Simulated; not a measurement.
**Stress against strain in CdS**

```yaml
crystal:
  lattice:
    - [0.00000, 2.94295, 2.94295]
    - [2.94295, 0.00000, 2.94295]
    - [2.94295, 2.94295, 0.00000]
  atoms:
    - { symbol: Cd, position: [0.00000, 0.00000, 0.00000] }
    - { symbol: S, position: [0.75000, 0.75000, 0.75000] }
```

Atom numbers follow the list: Cd1, S2.

The conventional cell has a = 5.886 Å, b = 5.886 Å, c = 5.886 Å, α = 90.00°, β = 90.00°, γ = 90.00°. Around Cd (atom 1) lie 4 S at 2.55 Å. S (atom 2) is surrounded by 4 Cd at 2.55 Å.

Structure from Materials Project entry mp-2469 (possibly hypothetical), not relaxed further.

Theory: DFT, PBEsol, all-electron LAPW, scalar-relativistic.

The runs use a Γ-centred 7×7×7 k mesh, Fermi–Dirac smearing of 0.02 eV, basis error target 0.5 meV/atom, no spin polarisation.

The strain is applied along the Cartesian axes of the cell as listed (γ is the engineering shear, twice εxy = εyz = εzx). Fractional coordinates are held (clamped ions).

σ is the change of stress from the unstrained cell, whose pressure is -1.78 GPa (positive in compression); in σ tension is positive, so slopes are stress–strain coefficients at that pressure.

Only quantities that a quadratic follows smoothly over the whole series are listed; rougher ones are left out.

| γ | σxy (GPa) |
| --- | --- |
| -0.0300 | -1.54 |
| -0.0200 | -1.00 |
| -0.0100 | -0.49 |
| 0.0000 | 0.00 |
| 0.0200 | 0.90 |
| 0.0300 | 1.31 |

Problem. Fit the series and read off the stiffness at zero strain.

Solution. Least-squares fits y = p0 + p1 x + p2 x² to the rows give σxy (GPa): p1 = 47.5, p2 = -130. So C44 (clamped ions) = 48 GPa.

Problem. One run, at γ = 0.0100, is withheld. Predict its row.

Solution. The fits give 0.46; the run gave 0.46.

Timing: 7 timed runs behind this (inputs of 2 atoms) needed 8.1 to 22 s of wall time each (median 21 s), on one thread of Arm Neoverse V1 or Intel Xeon 6975P-C (Granite Rapids). Launch command: `dft run input.yaml --threads 1 --pin off --max-ram 3072MiB --backend cpu --events-out ev --progress --plain --runs-dir out`. The hosts were shared with other jobs. The program was a development build.
